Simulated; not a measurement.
SbS (Pm-3m)

The calculation used DFT PBE, scalar-relativistic, plane waves, PAW.

Cutoff 420 eV; k points 16×16×16 on the computed 2-atom cell (Γ-centred); Gaussian smearing, width 0.10 eV; no spin polarisation.

The structure is relaxed at this level of theory with its symmetry kept, and needn't be the ground state of this composition.

```
CELL_PARAMETERS angstrom
3.48554 0.00000 0.00000
0.00000 3.48554 0.00000
0.00000 0.00000 3.48554
ATOMIC_POSITIONS crystal
Sb 0.50000 0.50000 0.50000
S 0.00000 0.00000 0.00000
```

- Space group: Pm-3m (No. 221)
- Volume per atom: 21.17 Å³
- Formation energy from the elements' standard states (uncorrected): +0.185 eV/atom
- Kohn–Sham band gap: none (metal)
- Density of states at the Fermi level: 1.1 states/eV per cell
- Orbital (Löwdin) character within 0.5 eV of the Fermi level: Sb 5p 62 %, S 3p 27 %, unprojected 5 %
- Bader charge by site (e): Sb (1 in the cell) 0.79, S (1 in the cell) -0.79

Spin-orbit coupling is left out, which matters for the bands of heavy elements.

Another cell of SbS relaxed alike, in P-1, lies 239 meV/atom lower, so this cell isn't the stable form at this level.

The cell was found from a structure generator's guess, not taken from experiment. Löwdin shares on free-atom orbitals overweight diffuse shells.

Wall times, where recorded: PBE single point (2 atoms), 34 s; PBE cell relaxation (2 runs, 2 to 4 atoms), 37 s to 28 min each. They ran on one thread of AMD EPYC (Zen 3). The times give a sense of scale, and aren't a controlled comparison. The hosts were shared with other jobs. The program was a development build.
